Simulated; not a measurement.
**MgCl2: a single-point run**

The task is a single-point run on MgCl2. The structure is shown as the input types it.

Program: an electronic-structure code. Level of theory: density functional or hybrid calculation with the settings of its input, plane waves (as first typed). These are calculated values, not measurements.

4 further runs of the same task are left out: 1 for a known fault of the program, 3 that didn't finish.

### 1 The structure to begin with

The structure is trigonal, space group P-3m1 (No. 164). The conventional cell has a = 3.623 Å, b = 3.623 Å, c = 5.837 Å, α = 90.00°, β = 90.00°, γ = 120.00°. Mg (site symmetry -3m) has 6 Cl at 2.50 Å as nearest neighbours. Around Cl (site symmetry 3m) lie 3 Mg at 2.50 Å.

Coordinates:

```
CELL_PARAMETERS angstrom
3.62326 0.00000 0.00000
-1.81163 3.13783 0.00000
0.00000 0.00000 5.83745
ATOMIC_POSITIONS crystal
Mg 0.00000 0.00000 0.00000
Cl 0.33333 0.66667 0.23443
Cl 0.66667 0.33333 0.76557
```

### 2 Input and run

Contents of input.yaml:

```yaml
crystal:
  lattice:
    - [3.6232578154, 0.0, 0.0]
    - [-1.8116289077, 3.1378333126, 0.0]
    - [0.0, 0.0, 5.8374516199]
  atoms:
    - { symbol: Mg, position: [0.0, 0.0, 0.0] }
    - { symbol: Cl, position: [0.3333333333, 0.6666666667, 0.2344268839] }
    - { symbol: Cl, position: [0.6666666667, 0.3333333333, 0.7655731161] }
kpoints:
  mp_grid: { grid: [6, 6, 4] }
hamiltonian:
  xc: pbe
scf:
  occupations: { method: fixed }
  n_extra_bands: 4
  max_iter: 88
output:
  forces: true
  stress: true
  eigenvalues: true
basis:
  ecutrho_ratio: 1
```

The run is started by

```console
dft run input.yaml --threads 4 --pin off --max-ram 3686MiB --backend cpu --events-out ev --progress --plain --runs-dir out
```

Q: Will this input give a usable result? If not, why, and what should change?

The program finished normally, with warnings (cutoff below recommended). Its log warns: «basis.ecutrho_ratio = 1 (ecutrho = 420 eV) is below the records' recommended 1680 eV»

Look at the input: basis.ecutrho_ratio is 1. The density cutoff must be at least four times the energy cutoff of the waves.

To check: delete basis.ecutrho_ratio (the default then holds).

Run times: of two timed runs behind this (inputs of 3 atoms), the shorter took 0.3 s of wall time and the longer 0.35 s, on 4 threads (processor not recorded). For example: PBE single point, 0.3 s. The program was a development build.
